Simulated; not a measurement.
This script makes an equation of state with a fit of GaSe, space group R3m with the DFT code, driven from Python.

`eos_gase.py`
```python
"""Equation of state of GaSe."""

from dataclasses import dataclass
import warnings

import dft as az
import numpy as np
from pymatgen.analysis.eos import EOS


@dataclass
class Settings:
    filling: str = "cold"
    width_ev: float = 0.02
    ecut: int = 500
    kmesh: tuple[int, ...] = (6, 6, 6)


cfg = Settings()

VECTORS = np.array([
    [1.88709, 1.089512, 8.704699],
    [-1.88709, 1.089512, 8.704699],
    [0.0, -2.179024, 8.704699],
])
SITES = [
    ("Ga", (0.953187, 0.953187, 0.953187)),
    ("Ga", (0.04646, 0.04646, 0.04646)),
    ("Se", (0.242328, 0.242328, 0.242328)),
    ("Se", (0.424025, 0.424025, 0.424025)),
]


def on_lattice(cell):
    crystal = az.Crystal(lattice=az.Lattice.of(cell))
    for symbol, position in SITES:
        crystal = crystal.atom(symbol, position)
    return crystal

warnings.simplefilter("ignore", az.DeckWarning)

# scale the volume, keep shape and fractions
volumes, energies, pressures = [], [], []
for scale in np.linspace(0.95, 1.07, 5):
    cell = VECTORS * scale ** (1 / 3)
    calc = on_lattice(cell).calculation()
    calc = calc.functional(az.Functional.PBESOL)
    calc = calc.occupations(cfg.filling, width=cfg.width_ev)
    calc = calc.basis(cfg.ecut)
    calc = calc.kpoints(*cfg.kmesh).stress()
    rep = calc.run().report
    volumes.append(abs(np.linalg.det(cell)) / len(SITES))
    energies.append(rep["free_energy_ev"] / len(SITES))
    pressures.append(np.trace(rep["stress_gpa"]) / 3)
    print(f"V = {volumes[-1]:8.4f} A^3/atom  F = {energies[-1]:.5f} eV/atom  P = {pressures[-1]:8.3f} GPa")

for form in ["pourier_tarantola"]:
    fit = EOS(eos_name=form).fit(volumes, energies)
    print(f"{form:18s} V0 {fit.v0:8.4f} A^3/atom  B0 {fit.b0_GPa:7.1f} GPa  B1 {fit.b1:5.2f}")
```

Its results, one of them left out:

| V (Å³/atom) | F less the lowest row shown (meV/atom) |
| --- | --- |
| 25.503 | ? |
| 26.308 | 0.00 |
| 27.114 | 1.21 |
| 27.919 | 9.76 |
| 28.725 | 24.52 |

What is the missing energy at 25.503 Å³ an atom?

A third-order Birch-Murnaghan fit, E = E0 + (9 V0 B0 / 16) [(t - 1)³ B' + (t - 1)² (6 - 4t)] with t = (V0/V)^(2/3), through the 4 rows shown gives V0 = 26.586 Å³, B0 = 53.8 GPa, B' = 4.60 and E0 = -0.49 meV. At V = 25.503 Å³, t = 1.02810, and the fit extrapolates to 7.50 meV. The run gave 7.48 meV, a miss of 0.02 meV.

Notes:
- Shape and fractional positions are held along the curve, so the bulk modulus is an upper value where they are free to relax.
- Pressure is positive in compression.
- This cell is a computed structure, which may not be the phase found in nature.
- The whole script took 46 s on 1 thread of Intel(R) Xeon(R) Processor @ 2.30GHz (shared host), peak memory 0.69 GiB.
